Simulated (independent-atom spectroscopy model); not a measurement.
Na₂In₂GeS₆: ion backscattering

Material: Na₂In₂GeS₆, density 3.085 g/cm³ (from a DFT-relaxed cell). Simulated ion backscattering from a thin film (Rutherford cross sections with L'Ecuyer screening, mean atomic weights, no energy loss or resonances); ideal resolution, and atoms about as light as the ion give no peak.

Conditions: 2 MeV ⁴He ions, scattering angle 170°.

```tsv
energy (keV)	assignment	relative intensity	kinematic factor	cross section (b/sr)
995	Na	4.8	0.4974	0.150
1215	S	31.3	0.6076	0.326
1607	Ge	21.3	0.8033	1.33
1741	In	100.0	0.8707	3.12
```
